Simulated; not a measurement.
Clean, relaxed (100) surface of ZrS, space group Fm-3m (No. 225) (top face towards +c; atoms held fixed, by place in the list: 1, 2, 3, 4, 5, 6, 7, 8):

```yaml
crystal:
  lattice:
    - [7.39424, 0.00000, 0.00000]
    - [0.00000, 7.39424, 0.00000]
    - [0.00000, 0.00000, 22.22852]
  atoms:
    - { symbol: Zr, position: [0.25000, 0.25000, 0.38239] }
    - { symbol: Zr, position: [0.25000, 0.75000, 0.38239] }
    - { symbol: Zr, position: [0.75000, 0.25000, 0.38239] }
    - { symbol: Zr, position: [0.75000, 0.75000, 0.38239] }
    - { symbol: S, position: [0.50000, 0.50000, 0.38239] }
    - { symbol: S, position: [0.50000, 0.00000, 0.38239] }
    - { symbol: S, position: [0.00000, 0.50000, 0.38239] }
    - { symbol: S, position: [0.00000, 0.00000, 0.38239] }
    - { symbol: Zr, position: [0.50000, 0.50000, 0.50050] }
    - { symbol: Zr, position: [0.50000, 0.00000, 0.50050] }
    - { symbol: Zr, position: [0.00000, 0.50000, 0.50050] }
    - { symbol: Zr, position: [0.00000, 0.00000, 0.50050] }
    - { symbol: S, position: [0.75000, 0.75000, 0.49364] }
    - { symbol: S, position: [0.75000, 0.25000, 0.49364] }
    - { symbol: S, position: [0.25000, 0.75000, 0.49364] }
    - { symbol: S, position: [0.25000, 0.25000, 0.49364] }
    - { symbol: Zr, position: [0.75000, 0.75000, 0.60292] }
    - { symbol: Zr, position: [0.75000, 0.25000, 0.60292] }
    - { symbol: Zr, position: [0.25000, 0.75000, 0.60292] }
    - { symbol: Zr, position: [0.25000, 0.25000, 0.60292] }
    - { symbol: S, position: [0.00000, 0.00000, 0.62710] }
    - { symbol: S, position: [0.00000, 0.50000, 0.62710] }
    - { symbol: S, position: [0.50000, 0.00000, 0.62710] }
    - { symbol: S, position: [0.50000, 0.50000, 0.62710] }
```

The calculation used an electronic-structure code, DFT PBE, scalar-relativistic, plane waves, PAW. Cutoff 420 eV; k points 4×4×1 on the computed 24-atom cell (Γ-centred); Gaussian smearing, width 0.10 eV; no spin polarisation. A dipole correction removes the field between periodic images along c.

The adsorption energy is E(slab + adsorbate) − E(slab) − E(free adsorbate, spin-polarised where open-shell). With the adsorbate the cell is lengthened along c to keep the vacuum.

**Question.** Br (atom) is put on the top face (one adsorbate per 54.7 Å²) at each of these sites and relaxed. Order them from strongest to weakest binding.
A. top (S) at (0.50, 0.50)
B. hollow (S-S) at (0.50, 0.25)

**Answer.** B (-3.43 eV), A (-2.13 eV).

Each end is the local minimum or symmetric point that its start leads to. The slab is only 5.2 Å thick, so the energies aren't converged with thickness.

For at least one of the starts the bottom face's work function also shifts by over 0.1 eV: the slab is too thin to screen the adsorbate, so the work functions aren't converged with thickness.

Spin polarisation was left out, and a magnetic state may lie lower.

Cost: 3 runs of about 78 core-minutes in all, on Arm Neoverse V2 (shared hosts).